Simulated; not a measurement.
Crystal: LuSi2Rh2.

```
CELL_PARAMETERS angstrom
-2.00250 2.00250 4.91500
2.00250 -2.00250 4.91500
2.00250 2.00250 -4.91500
ATOMIC_POSITIONS crystal
Lu 0.00000 0.00000 0.00000
Rh 0.25000 0.75000 0.50000
Rh 0.75000 0.25000 0.50000
Si 0.63800 0.63800 0.00000
Si 0.36200 0.36200 0.00000
```

| Item | Value |
| --- | --- |
| Program | unnamed code |
| Task | relaxation of cell and atoms |
| Functional | PBEsol |
| Potentials or basis | built-in PAW |
| Cutoff | 420 eV (not typed: the program's choice for these potentials) |
| k mesh | 9 × 9 × 9 |
| Occupations | fermi-dirac, width 0.05 eV |
| Spin | no spin polarisation |

At the start: volume 15.77 Å³/atom.

How do energy, volume and symmetry change on relaxing?

It ends after 7 steps and the volume is 15.60 Å³/atom (-1.1 %); space group I4/mmm (No. 139, to 0.05 Å).

Step by step:
```
step  energy change (eV)  largest force (eV/Å)  volume (Å³)
   1              0.0000                3.1918        78.84
   2             -0.5516                0.0221        75.72
   3             -0.5641                0.0888        79.87
   4             -0.5891                0.0007        78.10
   5             -0.5893                0.0102        77.99
   6             -0.5893                0.0006        78.00
   7             -0.5889                0.0005        78.00
```

Final structure:
```
CELL_PARAMETERS angstrom
-1.99209 1.99209 4.91374
1.99209 -1.99209 4.91374
1.99209 1.99209 -4.91374
ATOMIC_POSITIONS crystal
Lu 0.00000 0.00000 0.00000
Rh 0.25000 0.75000 0.50000
Rh 0.75000 0.25000 0.50000
Si 0.62029 0.62029 0.00000
Si 0.37971 0.37971 0.00000
```

Caveat: the plane-wave basis is chosen anew once the cell has moved, so the energies of steps on either side of that aren't comparable; the PAW data sets come from PBE, with cores solved anew for the run's functional, which leaves a small shift of forces and pressure.

The PBEsol cell relaxation behind this (5 atoms in its input) needed 21 s on 2 threads of AMD EPYC 9R45 (Zen 5), with a peak memory of 0.62 GiB. Launch command: `dft run input.yaml --threads 2 --pin off --max-ram 5632MiB --backend cpu --events-out ev --progress --plain --runs-dir out`. The host was shared with other jobs. The program was a development build.
